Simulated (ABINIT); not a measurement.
Crystal: SnAs.

```
Sn As
1.0
     0.00000    2.84050    2.84050
     2.84050    0.00000    2.84050
     2.84050    2.84050    0.00000
Sn As
1 1
Direct
  0.00000 0.00000 0.00000
  0.50000 0.50000 0.50000
```

Base run:

| Quantity | Value |
| --- | --- |
| Program | ABINIT 10.8.3 (patched build) |
| Functional | AM05 |
| Potentials or basis | JTH PAW PBE v2.0 |
| Cutoff | 599 eV |
| k mesh | 8 × 8 × 8 |
| Occupations | fermi-dirac, width 0.05 eV |
| Spin | no spin polarisation |

Its results: band gap on the k mesh none (metal or under the smearing width); pressure 1.3 GPa.

**Question.** After a change of settings the same cell gave: band gap on the k mesh none (metal or under the smearing width); pressure 5.8 GPa. Which change was it?
A. functional from AM05 to BP86
B. functional from AM05 to PBEsol; k mesh from 8 × 8 × 8 to 10 × 10 × 10
C. functional from AM05 to PBEsol; k mesh from 8 × 8 × 8 to 6 × 6 × 6
D. functional from AM05 to PBEsol; potentials or basis from JTH PAW PBE v2.0 to PseudoDojo NC SR PBEsol v0.4.1 standard; cutoff from 599 eV to 1143 eV

**Answer.** A.

Caveats: the PAW data sets were made with another functional, which shifts forces and pressure a little; spin-orbit coupling is left out, which moves the levels of the heavy elements.

Runs at the PBE level aren't shown here.

Time and hardware: 6 timed runs behind this (inputs of 2 atoms) took 24 s to 3.9 min of wall time each (median 92 s), on one thread of Arm Neoverse V1 or Arm Neoverse V2. Of these: PBEsol single point (2 runs), 24 to 57 s each; PBEsol band structure, 3.9 min. Launch command: `abinit run.abi > log 2>&1`. The times give a sense of scale, and aren't a controlled comparison. The hosts were shared with other jobs, which can slow a run.
